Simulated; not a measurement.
**GaSb: a line through a two-coordinate scan**

How does the energy of GaSb (Immm, No. 71; 2 atoms in the cell) vary with strain +e along z and -e/2 along x and y, at strain +e along x and -e along y = 2 %?

Computed with an electronic-structure code (DFT LDA, scalar-relativistic, plane waves, PAW, unless a step's input says otherwise).

2 further runs of the same task are left out: 1 that didn't finish, 1 set aside as unsound or not needed.

## (1) The system as given

Symmetry: Immm, No. 71, orthorhombic system. Conventional cell: a = 3.152 Å, b = 5.011 Å, c = 5.608 Å, α = 90.00°, β = 90.00°, γ = 90.00°. Around Ga (site symmetry mmm) lie 6 Sb at 2.80 to 2.96 Å and 2 Ga at 3.15 Å. Around Sb (site symmetry mmm) lie 6 Ga at 2.80 to 2.96 Å and 2 Sb at 3.15 Å.

Coordinates:

```cif
data_structure
_symmetry_space_group_name_H-M 'P 1'
_symmetry_Int_Tables_number 1
_cell_length_a 4.0773
_cell_length_b 4.0773
_cell_length_c 4.0773
_cell_angle_alpha 134.525
_cell_angle_beta 104.167
_cell_angle_gamma 93.097
_cell_volume 44.29
loop_
_atom_site_label
_atom_site_type_symbol
_atom_site_fract_x
_atom_site_fract_y
_atom_site_fract_z
_atom_site_occupancy
Ga1 Ga 0.00000 0.00000 0.00000 1
Sb1 Sb 0.50000 0.50000 0.00000 1
```

It goes back to an entry of the Materials Project, which need not be the stable form.

It is the result of an earlier relaxation at this level (volume 22.14 Å³/atom; gap on the mesh: none (metal)).

## (2) What is varied

The energy is mapped over two homogeneous strains (x along [1 0 0], y along [0 1 0], z along [0 0 1] of the conventional cell).

- strain +e along x and -e along y: 5 values from −4 to 4 %
- strain +e along z and -e/2 along x and y: 5 values from −15.0 to 15.0 %

Nothing else is relaxed (symmetry fixes all fractional coordinates). Energies count from the relaxed crystal. Points are written as (first, second).

## (3) The run at (2 %, −15.0 %)

input.yaml

```yaml
crystal:
  lattice:
    - [-1.7256287658, 2.6433457193, 2.3835103098]
    - [1.7256287658, -2.6433457193, 2.3835103098]
    - [1.7256287658, 2.6433457193, -2.3835103098]
  atoms:
    - { symbol: Ga, position: [0.0, 0.0, 0.0] }
    - { symbol: Sb, position: [0.5, 0.5, 0.0] }
basis:
  ecutwfc: 420
kpoints:
  mp_grid: { grid: [16, 16, 16] }
hamiltonian:
  xc: lda
  pseudopotentials: { kind: paw, paw: { folder: soft_1 } }
scf:
  occupations: { method: gaussian, width: 0.15 }
output:
  forces: true
  stress: true
  eigenvalues: true
```

Started as:

```
$ dft run input.yaml --threads 2 --pin off --max-ram 4096MiB --backend cpu --events-out ev --progress --plain --runs-dir out
```

Further runs follow: the other points of the line.

What does the calculation give? Wanted: for each run, strain +e along z and -e/2 along x and y; energy; slope; pressure.

As calculated:

| strain +e along z and -e/2 along x and y (%) | step | energy (meV/atom) | slope (meV/atom per %) | pressure (GPa) |
| --- | --- | --- | --- | --- |
| −15.0 | 3 | 487 | −81 | 11.4 |
| −7.5 | 4 | 97 | −28 | 2.5 |
| 0.0 | 5 | 2.1 | 0 | 0.1 |
| 7.5 | 6 | 79 | 20 | 2.1 |
| 15.0 | 7 | 294 | 38 | 8.4 |

Energies count from the relaxed crystal. Slopes come from the forces (and the stress, where the cell changes), not from differences of energies.

**Reading.** The lowest point of the line is at 0.0 %, 2.1 meV/atom from the zero. Energies and slopes round the minimum, fitted together, put the minimum at −0.08 %, with a curvature of about 2.9 meV/atom per %². Divided by the reference volume, that is a stiffness of about 210 GPa for this pattern of strain. The well is lopsided: two grid steps out, the energy rises by 485 meV/atom towards smaller values and 292 meV/atom towards larger ones. The highest point computed, at −15.0 %, lies 485 meV/atom above the lowest. This is one cut through a surface in two coordinates; the map's lowest point lies off it. The runs treat Sb without spin-orbit coupling.

Time and hardware: 8 timed runs behind this (inputs of 2 atoms; 1 unconverged or failed) lasted 24 s to 12 min of wall time each (median 32 s), on 2 threads of Arm Neoverse N1. For example: LDA single point (5 runs), 24 to 33 s each; LDA cell relaxation, 60 s. The times give a sense of scale, and aren't a controlled comparison. The hosts were shared with other jobs. The program was a development build.
